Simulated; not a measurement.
MgTl: levels along high-symmetry lines

```xyz
2
Lattice="3.6350 0.0000 0.0000 0.0000 3.6350 0.0000 0.0000 0.0000 3.6350" Properties=species:S:1:pos:R:3 pbc="T T T"
Mg    0.0000    0.0000    0.0000
Tl    1.8175    1.8175    1.8175
```

Atoms are numbered in the order listed.

The cell comes from COD entry 1523145, which wasn't checked; take it as a given geometry. It is an old determination, and later ones may differ.

Method: DFT, PBE, all-electron LAPW, Dirac equation with spin-orbit coupling.

Settings: a Γ-centred 10×10×10 k mesh, Fermi–Dirac smearing of 0.08 eV, basis error target 1 meV/atom, no spin polarisation.

Points in fractions of the reciprocal vectors of this cell: Γ (0, 0, 0), X (0, 0.5, 0), M (0.5, 0.5, 0), R (0.5, 0.5, 0.5). The path joins them by straight lines in the order Γ–X–M–Γ–R–X–R–M; legs that retrace an earlier one aren't tabulated. Energies are in eV from the Fermi level.

Metal or insulator at this level of theory?

No gap opens: metallic or semimetallic.

Tabulate bands 40 to 47, counted from the lowest band of the run, along the path.


```csv
k (1/Å),point,band 40,band 41,band 42,band 43,band 44,band 45,band 46,band 47
0.00,Γ,-10.44,-9.51,-9.51,1.58,1.58,2.79,2.79,2.79
0.17,,-10.45,-9.39,-9.39,0.78,0.78,2.23,2.23,2.93
0.35,,-10.47,-9.04,-9.04,-1.01,-1.01,2.48,2.48,3.33
0.52,,-10.49,-8.45,-8.45,-2.75,-2.75,3.01,3.01,3.95
0.69,,-10.51,-7.72,-7.72,-4.19,-4.19,3.61,3.61,4.71
0.86,X,-10.51,-7.25,-7.25,-4.90,-4.90,3.92,3.92,5.20
1.04,,-10.52,-7.16,-7.16,-4.76,-4.76,3.01,3.01,4.74
1.21,,-10.51,-6.86,-6.86,-4.36,-4.36,1.21,1.21,3.22
1.38,,-10.46,-6.36,-6.36,-3.75,-3.75,-0.51,-0.51,1.67
1.56,,-10.41,-5.73,-5.73,-3.07,-3.07,-1.88,-1.88,0.39
1.73,M,-10.40,-5.35,-5.35,-2.88,-2.88,-2.29,-2.29,-0.23
1.97,,-10.43,-6.12,-6.12,-2.60,-2.60,-2.13,-2.13,1.01
2.22,,-10.50,-7.46,-7.46,-1.91,-1.91,-1.40,-1.40,3.54
2.46,,-10.51,-8.58,-8.58,-0.82,-0.82,-0.16,-0.16,3.43
2.71,,-10.46,-9.28,-9.28,0.64,0.64,1.40,1.40,2.75
2.95,Γ,-10.44,-9.51,-9.51,1.58,1.58,2.79,2.79,2.79
3.25,,-10.47,-9.16,-9.16,0.57,0.57,1.33,1.33,1.77
3.55,,-10.55,-8.12,-8.12,-0.58,-0.58,0.12,0.12,0.58
3.85,,-10.52,-6.49,-6.49,-1.10,-1.10,-0.50,-0.50,-0.05
4.15,,-10.45,-4.59,-4.59,-1.14,-1.14,-0.38,-0.38,-0.07
4.45,R,-10.43,-3.52,-3.52,-1.14,-1.14,0.16,0.16,0.16
4.69,,-10.44,-4.23,-4.23,-1.39,-1.39,-0.23,-0.23,0.29
4.94,,-10.47,-5.45,-5.45,-2.65,-2.65,0.27,0.27,1.03
5.18,,-10.52,-6.46,-6.46,-3.84,-3.84,1.33,1.33,2.31
5.43,,-10.54,-7.06,-7.06,-4.62,-4.62,2.80,2.80,3.88
5.67,X,-10.51,-7.25,-7.25,-4.90,-4.90,3.92,3.92,5.20
6.89,R,-10.43,-3.52,-3.52,-1.14,-1.14,0.16,0.16,0.16
7.07,,-10.42,-3.87,-3.87,-1.27,-1.27,-0.33,-0.33,0.55
7.24,,-10.42,-4.48,-4.48,-1.82,-1.82,-1.10,-1.10,0.61
7.41,,-10.41,-4.96,-4.96,-2.38,-2.38,-1.74,-1.74,0.14
7.58,,-10.40,-5.25,-5.25,-2.75,-2.75,-2.15,-2.15,-0.14
7.76,M,-10.40,-5.35,-5.35,-2.88,-2.88,-2.29,-2.29,-0.23
```

The run behind this (2 atoms in its input) needed 94 s on one thread (processor not recorded). The program was a development build.
